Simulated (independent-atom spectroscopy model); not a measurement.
Calculated for a thin film: kinematic factor at the mean atomic weight, Rutherford cross section in the laboratory frame with L'Ecuyer screening, area = atoms × cross section. Energy loss, isotope splitting and nuclear resonances are left out, resolution is ideal, and atoms about as light as the ion give no peak. Conditions: 0.1 MeV ¹H ions, scattering angle 170°.

Question: Which composition gives this spectrum?

```csv
energy (keV),relative intensity
84.0,4.0
95.1,73.1
97.2,100.0
```

In this model the signal per atom, relative to the largest, is 0.0398 for the peak at 84.0, 0.365 for the peak at 95.1, 1.00 for the peak at 97.2.

A. NaCe₂Se₃
B. Na₂Ce₃Se₄
C. Na₂Ce₂Se
D. NaCeSe₂

Answer: D. Assignments: 84.0 Na, 95.1 Se, 97.2 Ce. Intensity over signal per atom gives Na 4.0/0.0398 ≈ 100, Se 73.1/0.365 ≈ 200, Ce 100.0/1.00 ≈ 100, in the ratio 1 : 2 : 1.
